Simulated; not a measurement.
**ZrGeSe: enthalpy against pressure**

ZrGeSe, P4/nmm, a = 3.719 Å, c = 8.375 Å. The structure is a COD entry; whether it is the stable form wasn't checked. The program: r2SCAN, PAW, 500 eV, Γ-centred 10×10×4 mesh on 6 atoms, Gaussian smearing 0.10 eV; no spin polarisation. Cell and atoms are relaxed at each pressure, and no other structure is tried, so the rows at high pressure may lie past a change of phase. y is the enthalpy over the state at zero pressure; there V0 = 19.301 Å³/atom. The pressures are the targets, met within 0.04 GPa.

| P (GPa) | y (eV/atom) |
| --- | --- |
| -1.0 | -0.1211 |
| 0.0 | 0.0000 |
| 1.0 | 0.1199 |
| 4.0 | 0.4736 |
| 12.0 | 1.3792 |
| 25.0 | ? |
| 50.0 | 5.2047 |

Fit y = c1 P + c2 P² + c3 P³ to the other rows, say what c1 and c2 mean, and predict the missing value.

Least squares on the rows shown. y = 0.12034 P − 0.00049079 P² + 3.3160×10⁻⁶ P³. Since dH/dP = V, c1 is V0: 0.12034 eV/GPa × 160.2 = 19.278 Å³ against 19.301; c2 = −V0/(2B0) gives B0 = 123 GPa, where a Birch–Murnaghan fit to the volumes of the same runs (not shown) gives 109 GPa: a cubic over this range folds the higher terms into c2. Above P = −c2/(3 c3) = 49 GPa the cubic's slope, the volume, would rise with pressure, so the form fails there. At P = 25.0 the fit asked for gives 2.7536 eV/atom. The run gave 2.7616 eV/atom, so the fit is 0.0080 eV/atom too low, 0.15 % of the span of the series, against an rms of 0.0002 eV/atom on the fitted rows. With a term in P⁴ added, a fit to the same known rows predicts 2.7701 eV/atom, which misses by about as much or more on the other side: the known rows don't fix the higher terms. Also, this row ran on the mesh 10×10×6, its neighbour on 10×10×4, which can shift it a little.

The mesh isn't the same in all rows (10×10×4, 10×10×6).

Time and hardware: 7 of the runs behind this (inputs of 6 atoms) needed 3.9 to 11 min of wall time each (median 5.2 min), on one thread of Arm Neoverse N1 or Arm Neoverse V1. Among them: r2SCAN cell relaxation, 11 min. Launch command: `dft run input.yaml --threads 1 --pin off --max-ram 2560MiB --backend cpu --events-out ev --progress --plain --runs-dir out`. The hosts were shared, and the program was a development build.
